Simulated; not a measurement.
# ZrSe2 (P-3m1): relaxation of cell and atoms with revPBE

Aim: the relaxation of cell and atoms of ZrSe2 with revPBE.

Program: an electronic-structure code. These are calculated values, not measurements. Logs are shortened: lines on timing, memory, paths and dates and some standing lists are left out, and cuts for length are marked.

**1. Starting point**

Symmetry: P-3m1, No. 164, trigonal system. Conventional cell: a = 3.798 Å, b = 3.798 Å, c = 6.192 Å, α = 90.00°, β = 90.00°, γ = 120.00°. Around Zr (site symmetry -3m) lie 6 Se at 2.68 Å. Se (site symmetry 3m) has 3 Zr at 2.68 Å as nearest neighbours.

**2. Relaxation of cell and atoms, revPBE**

File input.yaml:

```yaml
crystal:
  lattice:
    - [3.798, 0.0, 0.0]
    - [-1.899, 3.2891644836, 0.0]
    - [0.0, 0.0, 6.192]
  atoms:
    - { symbol: Zr, position: [0.0, 0.0, 0.0] }
    - { symbol: Se, position: [0.6666666667, 0.3333333333, 0.75] }
    - { symbol: Se, position: [0.3333333333, 0.6666666667, 0.25] }
hamiltonian:
  xc: revpbe
  pseudopotentials: { kind: paw }
kpoints:
  mp_grid: { grid: [8, 8, 5] }
scf:
  occupations: { method: fermi_dirac, width: 0.05 }
output:
  forces: true
  stress: true
relax:
  f_tol: 0.01
  max_steps: 40
  cell: { stress_tol: 0.05 }
```

Potentials or basis: built-in PAW.

The run is started by

```
> dft run input.yaml --threads 2 --pin off --max-ram 5120MiB --backend cpu --events-out ev --progress --plain --runs-dir out
```

Log:

```text
Warning: RAYON_NUM_THREADS=2 ignored (pool sized by the plan → 2); use --threads N
Engine: dft, aarch64-unknown-linux-gnu
Pseudopotentials: kind: paw
Pseudopotential: Zr, paw, valence charge 12, recommended cutoff 420 eV (normal), Zr.paw
Pseudopotential: Se, paw, valence charge 16, recommended cutoff 420 eV (normal), Se.paw
Functional definition: revPBE
  parameter kappa = 1.245
  parameter beta = 0.06672455060314922
  exchange = pbe_x(kappa = kappa, mu = beta*pi^2/3)
  correlation = pbe_c(beta = beta)
Crystal: 3 atoms, lattice volume = 77.352 Å³
Basis set: ecut = 420 eV, 1521 PW (Γ), exchange–correlation on 54×54×90 points (8 copies of the dense FFT grid, shifted against one another)
Bands: 27, of which v1, the nominal top of the filled ones, is band 22 counted from 1 (21 counted from 0)
Symmetry: 12 space group operations
Space group: P-3m1 (ITA 164), of the structure as read, at distance tolerance 4.3e-5 Å
k-points: 40 of 320
Non-local potential: Zr, projectors of the file, l = 0: 3, l = 1: 2, l = 2: 2, l = 3: 2
Non-local potential: Se, projectors of the file, l = 0: 2, l = 1: 2, l = 2: 3, l = 3: 1
PAW form: soft (Blöchl's): semilocal exchange-correlation on the pseudo side does not see the compensation charge
PAW frozen core: Zr, regenerated for the run's functional, and the local potential with it (the file was generated under x = pbe(κ = 0.804, μ = 0.2195149727645171), c = pbe(β = 0.06672455060314922))
PAW frozen core: Se, regenerated for the run's functional, and the local potential with it (the file was generated under x = pbe(κ = 0.804, μ = 0.2195149727645171), c = pbe(β = 0.06672455060314922))
PAW one-centre angular grid: Zr, 590 points (default); XC on 64 Gauss nodes
PAW one-centre angular grid: Se, 590 points (default); XC on 64 Gauss nodes
Initial density: superposition of atomic densities (neutral atoms: chi_scale 0, normalization atom), corrected by the library's trained network
Initial wavefunctions: pseudopotential atomic-orbital guess
Functional: x = revpbe(κ = 1.245, μ = 0.2195149727645171), c = pbe(β = 0.06672455060314922)
SCF iter   1: F=—  HF=-15139.485013 eV  |F-HF|=—  |Δ(HF+E_count)|=         —  Δρ=1.61e-3  dr2=1.63e-3  ethr=1.77e-3  ⟨swp⟩=6.0  Hψ=4344  notcnv=0
preconditioner: auto → Resta (q_TF=auto, 2.483 Å⁻¹)  ε∞=5.6  [insulator: Δε(μ)=0.452 eV  Ē_g=7.906 eV  σ=0.050 eV  W_gap=0.98  n_scr=22 (ndim 8)  ℏωp=16.9 eV  f_vac=0.068  D(μ)=0.02/eV (n_scr^D=0)  ε∞_Penn≈5.6]
SCF iter   2: F=—  HF=-15139.485218 eV  |F-HF|=—  |Δ(HF+E_count)|=   2.05e-4  Δρ=1.00e-3  dr2=6.38e-4  ethr=3.71e-6  ⟨swp⟩=2.0  Hψ=2260  notcnv=0
SCF iter   3: F=—  HF=-15139.485554 eV  |F-HF|=—  |Δ(HF+E_count)|=   3.36e-4  Δρ=3.77e-4  dr2=1.52e-4  ethr=1.45e-6  ⟨swp⟩=3.0  Hψ=1914  notcnv=0
SCF iter   4: F=—  HF=-15139.485596 eV  |F-HF|=—  |Δ(HF+E_count)|=   4.18e-5  Δρ=1.09e-4  dr2=1.27e-5  ethr=3.45e-7  ⟨swp⟩=2.0  Hψ=1398  notcnv=0
SCF iter   5: F=—  HF=-15139.485601 eV  |F-HF|=—  |Δ(HF+E_count)|=   5.39e-6  Δρ=4.00e-5  dr2=2.08e-6  ethr=2.88e-8  ⟨swp⟩=2.0  Hψ=1918  notcnv=0
SCF iter   6: F=—  HF=-15139.485605 eV  |F-HF|=—  |Δ(HF+E_count)|=   4.35e-6  Δρ=1.56e-5  dr2=5.02e-7  ethr=4.72e-9  ⟨swp⟩=3.0  Hψ=2028  notcnv=0
SCF iter   7: F=-15139.485606 eV  HF=-15139.485606 eV  |F-HF|=7.90e-8  |Δ(HF+E_count)|=   8.72e-7  Δρ=5.17e-6  dr2=2.80e-8  ethr=2.27e-10  ⟨swp⟩=2.8  Hψ=4364  notcnv=0
SCF 1 converged in 7 iterations: F = -15139.485606 eV  dr2 = 2.80e-8
relax step   1: F+E_penalty+E_count = -15139.48560624 eV  Δ(F+E_penalty+E_count) = +0.000e0 eV  max|allowed force component| = 3.324e-1 eV/Å  Δτ_max = 0.0000 Å  P = +3.401 GPa  Ω = 77.352 Å³  (7 SCF iters, dr2 threshold 1.00e-7 eV, accepted)
Crystal: 3 atoms, lattice volume = 83.938 Å³
Basis set: ecut = 420 eV, 1677 PW (Γ), exchange–correlation on 54×54×90 points (8 copies of the dense FFT grid, shifted against one another)
Initial density: handed on by an earlier stage of this run
Initial wavefunctions: those handed on with the density
iter 1 solved again at ethr=5.57e-4 eV; its pass at ethr=3.10e-3 eV (dr2=2.45e-1 eV) is discarded
SCF iter   1: F=—  HF=-15139.551787 eV  |F-HF|=—  |Δ(HF+E_count)|=         —  Δρ=7.79e-3  dr2=2.44e-1  ethr=5.57e-4  ⟨swp⟩=1.0  Hψ=5466  notcnv=0
preconditioner: auto → Resta (q_TF=auto, 2.450 Å⁻¹)  ε∞=5.5  [insulator: Δε(μ)=0.638 eV  Ē_g=7.657 eV  σ=0.050 eV  W_gap=1.00  n_scr=22 (ndim 8)  ℏωp=16.2 eV  f_vac=0.113  D(μ)=0.00/eV (n_scr^D=0)  ε∞_Penn≈5.5]
SCF iter   2: F=—  HF=-15139.511324 eV  |F-HF|=—  |Δ(HF+E_count)|=   4.05e-2  Δρ=2.36e-3  dr2=8.71e-3  ethr=5.54e-4  ⟨swp⟩=2.7  Hψ=1576  notcnv=0
SCF iter   3: F=—  HF=-15139.509352 eV  |F-HF|=—  |Δ(HF+E_count)|=   1.97e-3  Δρ=1.27e-3  dr2=3.19e-3  ethr=1.98e-5  ⟨swp⟩=2.0  Hψ=1920  notcnv=0
SCF iter   4: F=—  HF=-15139.509301 eV  |F-HF|=—  |Δ(HF+E_count)|=   5.14e-5  Δρ=6.12e-4  dr2=6.45e-4  ethr=7.25e-6  ⟨swp⟩=2.0  Hψ=1320  notcnv=0
SCF iter   5: F=—  HF=-15139.509586 eV  |F-HF|=—  |Δ(HF+E_count)|=   2.85e-4  Δρ=2.29e-4  dr2=6.28e-5  ethr=1.47e-6  ⟨swp⟩=2.0  Hψ=1400  notcnv=0
SCF iter   6: F=—  HF=-15139.509717 eV  |F-HF|=—  |Δ(HF+E_count)|=   1.31e-4  Δρ=5.28e-5  dr2=2.91e-6  ethr=1.43e-7  ⟨swp⟩=2.3  Hψ=1857  notcnv=0
SCF iter   7: F=-15139.509733 eV  HF=-15139.509732 eV  |F-HF|=9.01e-7  |Δ(HF+E_count)|=   1.46e-5  Δρ=1.34e-5  dr2=2.53e-7  ethr=6.82e-10  ⟨swp⟩=3.8  Hψ=5058  notcnv=0
SCF 2 converged in 7 iterations: F = -15139.509733 eV  dr2 = 2.53e-7
relax step   2: F+E_penalty+E_count = -15139.50973250 eV  Δ(F+E_penalty+E_count) = -2.413e-2 eV  max|allowed force component| = 5.945e-1 eV/Å  Δτ_max = 0.0005 Å  P = -2.366 GPa  Ω = 83.938 Å³  energy of the carried Pulay correction = -5.703e-4 eV  (7 SCF iters, dr2 threshold 3.00e-7 eV, accepted)
[... 91 lines left out ...]
Crystal: 3 atoms, lattice volume = 100.354 Å³
Basis set: ecut = 420 eV, 1971 PW (Γ), exchange–correlation on 54×54×100 points (8 copies of the dense FFT grid, shifted against one another)
iter 1 solved again at ethr=1.27e-4 eV; its pass at ethr=3.10e-3 eV (dr2=5.60e-2 eV) is discarded
SCF iter   1: F=—  HF=-15139.628181 eV  |F-HF|=—  |Δ(HF+E_count)|=         —  Δρ=4.97e-3  dr2=5.59e-2  ethr=1.27e-4  ⟨swp⟩=1.5  Hψ=5788  notcnv=0
[... 47 lines left out ...]
relax step  13: F+E_penalty+E_count = -15139.61681537 eV  Δ(F+E_penalty+E_count) = -1.619e-4 eV  max|allowed force component| = 2.593e-4 eV/Å  Δτ_max = 0.0033 Å  P = -0.001 GPa  Ω = 105.750 Å³  energy of the carried Pulay correction = -1.157e-3 eV  (6 SCF iters, dr2 threshold 9.28e-8 eV, accepted)
Crystal: 3 atoms, lattice volume = 105.562 Å³
Basis set: ecut = 420 eV, 2043 PW (Γ), exchange–correlation on 54×54×100 points (8 copies of the dense FFT grid, shifted against one another)
iter 1 solved again at ethr=2.63e-7 eV; its pass at ethr=3.10e-3 eV (dr2=1.16e-4 eV) is discarded
SCF iter   1: F=—  HF=-15139.617002 eV  |F-HF|=—  |Δ(HF+E_count)|=         —  Δρ=2.16e-4  dr2=1.16e-4  ethr=2.63e-7  ⟨swp⟩=3.0  Hψ=5259  notcnv=0
preconditioner: auto → Resta (q_TF=auto, 2.358 Å⁻¹)  ε∞=4.6  [insulator: Δε(μ)=0.582 eV  Ē_g=7.655 eV  σ=0.050 eV  W_gap=0.99  n_scr=24 (ndim 8)  ℏωp=14.5 eV  f_vac=0.303  D(μ)=0.01/eV (n_scr^D=0)  ε∞_Penn≈4.6]
SCF iter   2: F=—  HF=-15139.616980 eV  |F-HF|=—  |Δ(HF+E_count)|=   2.17e-5  Δρ=1.02e-4  dr2=1.39e-5  ethr=2.63e-7  ⟨swp⟩=2.0  Hψ=1320  notcnv=0
SCF iter   3: F=—  HF=-15139.616842 eV  |F-HF|=—  |Δ(HF+E_count)|=   1.38e-4  Δρ=3.30e-5  dr2=3.11e-6  ethr=3.15e-8  ⟨swp⟩=2.9  Hψ=1972  notcnv=0
SCF iter   4: F=—  HF=-15139.616842 eV  |F-HF|=—  |Δ(HF+E_count)|=   1.33e-7  Δρ=1.46e-5  dr2=7.94e-7  ethr=7.08e-9  ⟨swp⟩=2.1  Hψ=1366  notcnv=0
SCF iter   5: F=—  HF=-15139.616841 eV  |F-HF|=—  |Δ(HF+E_count)|=   6.03e-7  Δρ=4.62e-6  dr2=6.46e-8  ethr=1.80e-9  ⟨swp⟩=2.0  Hψ=1399  notcnv=0
SCF iter   6: F=—  HF=-15139.616841 eV  |F-HF|=—  |Δ(HF+E_count)|=   7.66e-8  Δρ=2.81e-6  dr2=1.05e-8  ethr=1.47e-10  ⟨swp⟩=2.0  Hψ=1922  notcnv=0
SCF iter   7: F=—  HF=-15139.616841 eV  |F-HF|=—  |Δ(HF+E_count)|=   1.62e-8  Δρ=7.53e-7  dr2=9.79e-10  ethr=2.38e-11  ⟨swp⟩=2.1  Hψ=1929  notcnv=0
SCF iter   8: F=—  HF=-15139.616841 eV  |F-HF|=—  |Δ(HF+E_count)|=  8.89e-10  Δρ=1.92e-7  dr2=9.37e-11  ethr=2.22e-12  ⟨swp⟩=2.0  Hψ=1403  notcnv=0
SCF iter   9: F=-15139.616841 eV  HF=-15139.616841 eV  |F-HF|=9.09e-12  |Δ(HF+E_count)|=  3.82e-11  Δρ=4.21e-8  dr2=2.44e-12  ethr=1.00e-12  ⟨swp⟩=7.0  Hψ=5690  notcnv=0
SCF 14 converged in 9 iterations: F = -15139.616841 eV  dr2 = 2.44e-12
relax step  14: F+E_penalty+E_count = -15139.61684125 eV  Δ(F+E_penalty+E_count) = -2.588e-5 eV  max|allowed force component| = 6.978e-5 eV/Å  Δτ_max = 0.0021 Å  P = +0.000 GPa  Ω = 105.562 Å³  energy of the carried Pulay correction = -1.133e-3 eV  (9 SCF iters, accepted)
Basis set: ecut = 420 eV, 2043 PW (Γ), exchange–correlation on 54×54×120 points (8 copies of the dense FFT grid, shifted against one another)
iter 1 solved again at ethr=1.17e-6 eV; its pass at ethr=3.10e-3 eV (dr2=5.15e-4 eV) is discarded
SCF iter   1: F=—  HF=-15139.609710 eV  |F-HF|=—  |Δ(HF+E_count)|=         —  Δρ=9.54e-4  dr2=4.18e-4  ethr=1.17e-6  ⟨swp⟩=2.3  Hψ=6813  notcnv=0
preconditioner: auto → Resta (q_TF=auto, 2.358 Å⁻¹)  ε∞=4.6  [insulator: Δε(μ)=0.580 eV  Ē_g=7.646 eV  σ=0.050 eV  W_gap=0.99  n_scr=24 (ndim 8)  ℏωp=14.5 eV  f_vac=0.302  D(μ)=0.01/eV (n_scr^D=0)  ε∞_Penn≈4.6]
SCF iter   2: F=—  HF=-15139.615093 eV  |F-HF|=—  |Δ(HF+E_count)|=   5.38e-3  Δρ=4.74e-4  dr2=1.99e-5  ethr=9.50e-7  ⟨swp⟩=2.9  Hψ=1726  notcnv=0
SCF iter   3: F=—  HF=-15139.616340 eV  |F-HF|=—  |Δ(HF+E_count)|=   1.25e-3  Δρ=2.09e-4  dr2=3.20e-5  ethr=4.52e-8  ⟨swp⟩=3.6  Hψ=1959  notcnv=0
SCF iter   4: F=—  HF=-15139.617159 eV  |F-HF|=—  |Δ(HF+E_count)|=   8.19e-4  Δρ=1.43e-4  dr2=1.72e-5  ethr=4.52e-8  ⟨swp⟩=2.9  Hψ=1546  notcnv=0
SCF iter   5: F=—  HF=-15139.618597 eV  |F-HF|=—  |Δ(HF+E_count)|=   1.44e-3  Δρ=4.36e-5  dr2=3.14e-6  ethr=3.90e-8  ⟨swp⟩=3.0  Hψ=1612  notcnv=0
SCF iter   6: F=—  HF=-15139.618760 eV  |F-HF|=—  |Δ(HF+E_count)|=   1.63e-4  Δρ=8.82e-6  dr2=5.17e-7  ethr=7.14e-9  ⟨swp⟩=2.0  Hψ=1408  notcnv=0
SCF iter   7: F=—  HF=-15139.618761 eV  |F-HF|=—  |Δ(HF+E_count)|=   5.95e-7  Δρ=5.44e-6  dr2=2.18e-7  ethr=1.17e-9  ⟨swp⟩=2.8  Hψ=1947  notcnv=0
SCF iter   8: F=—  HF=-15139.618761 eV  |F-HF|=—  |Δ(HF+E_count)|=   2.03e-7  Δρ=1.25e-6  dr2=1.12e-8  ethr=4.95e-10  ⟨swp⟩=2.0  Hψ=1325  notcnv=0
SCF iter   9: F=—  HF=-15139.618760 eV  |F-HF|=—  |Δ(HF+E_count)|=   4.95e-9  Δρ=2.67e-7  dr2=2.11e-10  ethr=2.54e-11  ⟨swp⟩=2.0  Hψ=1364  notcnv=0
SCF iter  10: F=-15139.618760 eV  HF=-15139.618760 eV  |F-HF|=1.27e-11  |Δ(HF+E_count)|=  1.53e-10  Δρ=8.65e-8  dr2=2.80e-11  ethr=1.00e-12  ⟨swp⟩=5.0  Hψ=5206  notcnv=0
SCF 15 converged in 10 iterations: F = -15139.618760 eV  dr2 = 2.80e-11
relax step  15: F+E_penalty+E_count = -15139.61876050 eV  Δ(F+E_penalty+E_count) = -1.919e-3 eV  max|allowed force component| = 8.516e-4 eV/Å  Δτ_max = 0.0000 Å  P = +0.011 GPa  Ω = 105.562 Å³  stress off target by 4.97e-2 GPa  SCF on the basis re-selected at this cell (its energy is not comparable with the rows above)  (10 SCF iters)
basis re-selected at this cell: Δ(F+E_penalty+E_count) = -1.919e-3 eV, ΔP = +0.011 GPa vs the last step (what re-selecting the basis moved, of the pressure what is left beyond the Pulay correction that the steps carried, after the strain that the cell walked since its last selection, with what the two solves' SCF thresholds leave and, on support functions, any second-order correction that the steps lacked; it is no measure of the basis error at this ecutwfc). The dense FFT grid was sized anew with the basis: this SCF ran on 27×27×60 points, the steps before it on 27×27×50, so part of this shift can come from that change (see relax.cell in the input reference). This SCF's stress stands 4.97e-2 GPa from its target on what of the cell is left free (relax.cell.stress_tol is 5.00e-2 GPa) and its largest allowed force component is 8.52e-4 eV/Å (relax.f_tol is 1.00e-2 eV/Å): within both
SCF converged after 10 iterations
Free energy (F): -15139.618760 eV
Harris-Foulkes:  -15139.618760 eV  (|F-HF|=1.27e-11)
Internal energy: -15139.618599 eV  (E = F + TS)
E sigma→0 (E₀):  -15139.618680 eV
Entropy (-TS):   -0.000161 eV (-0.054 meV/atom)
Fermi energy:    5.141751 eV
--- Per-component energies (eV) ---
  E_band       = -1059.485038
  E_kinetic    = 567.973580
  E_local      = -8524.337360  (includes V_loc(G=0)·N_el)
  E_nonlocal   = -1117.157422
  E_hartree    = 4019.153163
  E_xc         = -370.882153
  E_vxc        = -387.357916  (∫ρ·V_xc dr)
  E_paw        = -6787.631471  (= ΣΔE_a)
  E_vpaw       = 363.089155  (= ΣTr[D̂ρ^β])
  E_aug_tail   = -0.001171  (compensation charges beyond the density's cutoff)
  E_ewald      = -2926.285024
  E_core_change = -0.450740  (= ΣΔE_core)
  E_smearing   = -0.000161  (= −TS)
  E_closure    = 0.000000  (closes the sum)
  Σ components = -15139.618760   (vs F -15139.618760, Δ=0.00e0)
--- Forces (eV/Å), atoms counted from 1 ---
  atom   1  Zr     0.00000000    -0.00000000     0.00000000
  atom   2  Se     0.00000000    -0.00000000     0.00085158
  atom   3  Se    -0.00000000     0.00000000    -0.00085158
  max |Σ_I F_I| component: 8.30e-31 eV/Å
--- Stress (GPa, compression-positive) ---
       -0.007857       0.000000      -0.000000
       -0.000000      -0.007857       0.000000
       -0.000000       0.000000       0.049714
  P = ⅓ Tr σ = 0.0113 GPa (0.113 kbar)
--- Relaxed structure (13 steps of the walk, 13 accepted, 2 SCFs on fresh bases) ---
  F+E_penalty+E_count = -15139.61876050 eV   max|allowed force component| = 8.516e-4 eV/Å   (the final SCF, on the basis selected at the relaxed cell)
  cell:  # Å, volume = 105.5624 Å³
    - [3.830870897343645, 2.21801681128058e-34, -7.610888021212527e-33]
    - [-1.9154354486718226, 3.3176315157180847, 4.2607843031633835e-17]
    - [-5.6035478334335e-33, 8.021117988121632e-17, 8.305843771262138]
  atoms:
    - { symbol: Zr, position: [-4.191715161586378e-35, -1.8821264427676072e-34, -1.8677040008363555e-19] }
    - { symbol: Se, position: [0.6666666666666665, 0.33333333333333326, 0.8096265634515628] }
    - { symbol: Se, position: [0.33333333333333326, 0.6666666666666665, 0.19037343654843733] }
```

Wall time 36 s (2 threads of Arm Neoverse V2, shared host); peak memory 0.43 GiB.

What came out:

```
Free energy                            : -15139.6188 eV
Relaxed volume                         : 35.19 Å³/atom
Relaxed cell                           : a = 3.831 Å, b = 3.831 Å, c = 8.306 Å, α = 90.00°, β = 90.00°, γ = 120.00°
Space group after relaxing (to 0.05 Å) : P-3m1 (No. 164)
Energy gained by relaxing              : 44.4 meV/atom
Ionic steps                            : 15
Pressure after relaxing                : 0.0 GPa
```

Step by step:
| step | energy change (eV) | largest force (eV/Å) | volume (Å³) |
| --- | --- | --- | --- |
| 1 | 0.0000 | 0.3324 | 77.35 |
| 2 | -0.0241 | 0.5945 | 83.94 |
| 3 | -0.0758 | 0.1058 | 88.09 |
| 4 | -0.0968 | 0.1058 | 88.04 |
| 5 | -0.1070 | 0.0554 | 90.26 |
| 6 | -0.1110 | 0.0324 | 93.19 |
| 7 | -0.1114 | 0.0014 | 93.67 |
| 8 | -0.1198 | 0.0002 | 93.67 |
| 9 | -0.1252 | 0.0006 | 96.56 |
| 10 | -0.1294 | 0.0366 | 100.35 |
| 11 | -0.1304 | 0.0231 | 101.81 |
| 12 | -0.1310 | 0.0385 | 105.79 |
| 13 | -0.1312 | 0.0003 | 105.75 |
| 14 | -0.1312 | 0.0001 | 105.56 |
| 15 | -0.1332 | 0.0009 | 105.56 |

Final structure:
```
Zr Se
1.0
     3.83087    0.00000    0.00000
    -1.91544    3.31763    0.00000
     0.00000    0.00000    8.30584
Zr Se
1 2
Cartesian
  0.0000 0.0000 0.0000
  1.9154 1.1059 6.7246
  0.0000 2.2118 1.5812
```

Caveat: the volume moved by over 15 %; the plane-wave basis is chosen anew once the cell has moved, so the energies of steps on either side of that aren't comparable; this functional lacks dispersion, which binds the layers, so the pressure and a relaxed spacing across them are unreliable, and here the layers came unbound; the volume moved by +36 % from the deposited cell, more than functionals usually miss; the PAW data sets come from PBE, with cores solved anew for the run's functional, which leaves a small shift of forces and pressure. revPBE gives volumes clearly too large for solids.
